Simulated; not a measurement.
# Compressing YIn3: a fit and a missing row

YIn3, Pm-3m, a = 4.565 Å. The structure is a COD entry; whether it is the stable form wasn't checked. The program: PBEsol, PAW, 420 eV, Γ-centred 10×10×10 mesh on 4 atoms, Gaussian smearing 0.10 eV; no spin polarisation. Symmetry fixes shape and atoms, so the cell is only scaled; pressure is positive in compression.

```tsv
V (Å³/atom)	P (GPa)
20.927	10.86
21.640	7.37
22.354	4.46
23.067	?
23.781	-0.03
24.494	-1.77
25.207	-3.23
26.159	-4.84
```

Take V0 = 23.781 Å³/atom, count pressures from its P0 = -0.03 GPa, fit the third-order Birch–Murnaghan form to the other rows, and predict the missing pressure.

With the Eulerian strain f = ½[(V0/V)^(2/3) − 1] and y = (P − P0)/[3f(1 + 2f)^(5/2)], the form is the line y = B0 + 1.5 B0 (B0′ − 4) f. Rows (f, y): 0.04448, 65.9; 0.03246, 64.9; 0.02106, 64.1; -0.00975, 62.5; -0.01904, 61.7; -0.03078, 61.1. Means f = 0.006405, y = 63.367; Σ(Δf)² = 0.004634, ΣΔfΔy = 0.2879; the slope is their ratio. y = 62.97 + 62.11 f GPa, so B0 = 63.0 GPa and B0′ = 4 + 2 × (62.11)/(3 × 62.97) = 4.66. At V = 23.067, f = 0.01027, y = 63.61 and P = 2.03 GPa. The run gave 2.02 GPa, so the fit is 0.01 GPa too high, within the rms miss on the fitted rows (0.02 GPa).

Wall times with 4 atoms in the input, where recorded: PBEsol single point (7 runs), 8.6 to 14 s each on one thread of Intel Xeon Platinum 8259CL (Skylake/Cascade Lake); PBEsol cell relaxation, 38 s on one thread of Arm Neoverse V1. Each time covers all that its run computed. The hosts were shared, and the program was a development build.
